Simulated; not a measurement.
# Tetragonal deformation path in MnIr

The calculation used DFT PBEsol, scalar-relativistic, plane waves, PAW. Cutoff 420 eV, Γ-centred 20×20×14 k-points, Gaussian smearing of 0.15 eV. Spin–orbit coupling is left out, which matters for the heavy elements here. Collinear spins, started from moments 3.0, 0.0 μB in atom order; the magnetic state may not be the lowest. Energies are free energies at this smearing, counted from the undisturbed cell; pressure is positive in compression.

The starting cell (as given, not relaxed at this level; it stands at -20.5 GPa, and it needn't be the usual structure):

```yaml
crystal:
  lattice:
    - [2.72590, 0.00000, 0.00000]
    - [0.00000, 2.72590, 0.00000]
    - [0.00000, 0.00000, 3.64300]
  atoms:
    - { symbol: Mn, position: [0.50000, 0.50000, 0.50000] }
    - { symbol: Ir, position: [0.00000, 0.00000, 0.00000] }
```

At fixed volume and fractional coordinates, lengths along (0.000, 0.000, 1.000) are scaled against those across it; ρ is that ratio over its starting value. The cell is metallic on the mesh throughout. At -20 GPa the given cell is far from its own equilibrium, so these figures belong to a strongly strained crystal.

```tsv
ρ	ΔE (meV/atom)
0.800	46.6
0.850	40.0
0.920	15.2
0.960	9.7
1.000	0.0
1.050	-5.1
1.100	20.7
1.200	157.4
1.300	382.2
```

Problem. Predict the moment (μB/cell) at each point.

Solution.
```tsv
ρ	moment (μB/cell)
0.800	3.81
0.850	3.37
0.920	2.94
0.960	2.73
1.000	1.52
1.050	1.40
1.100	1.36
1.200	1.35
1.300	1.47
```

Time and hardware: 8 of the runs behind this (PBEsol single point; inputs of 2 atoms) took 28 to 68 s of wall time each (median 29 s), on one thread of Intel Xeon 6975P-C (Granite Rapids). Launch command: `dft run input.yaml --threads 1 --pin off --max-ram 2560MiB --backend cpu --events-out ev --progress --plain --runs-dir out`. The hosts were shared, and the program was a development build.
